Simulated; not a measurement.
The system is CdO2.

```xyz
3
Lattice="3.4762 0.0000 0.0000 -1.7381 3.0105 0.0000 0.0000 0.0000 4.1481" Properties=species:S:1:pos:R:3 pbc="T T T"
Cd    0.0000    0.0000    0.0000
O     0.0000    2.0070    1.0130
O     1.7381    1.0035    3.1350
```

The cell comes from a database or a generator and needn't be the stable form of this composition.

Base run:

| Item | Value |
| --- | --- |
| Program | unnamed code |
| Functional | revPBE |
| Potentials or basis | built-in PAW |
| Cutoff | 420 eV (not typed: the program's choice for these potentials) |
| k mesh | 9 × 9 × 7 |
| Occupations | fermi-dirac, width 0.05 eV |
| Spin | no spin polarisation |

Its results: band gap on the k mesh none (metal or under the smearing width); pressure -2.5 GPa; largest force 0.014 eV/Å.

Problem. The run is repeated on the same cell with these changes: functional from revPBE to BLYP. What comes out?

Solution. Band gap on the k mesh none (metal or under the smearing width); pressure -1.7 GPa; largest force 0.089 eV/Å.

Caveats: the PAW data sets come from PBE, with cores solved anew for the run's functional, which leaves a small shift of forces and pressure.

Wall time of the runs with 3 atoms in the input: BLYP band structure, 2.7 s; revPBE band structure, 3.4 s. They ran on 2 threads of Arm Neoverse V2. The times give a sense of scale, and aren't a controlled comparison. The hosts were shared, and the program was a development build.
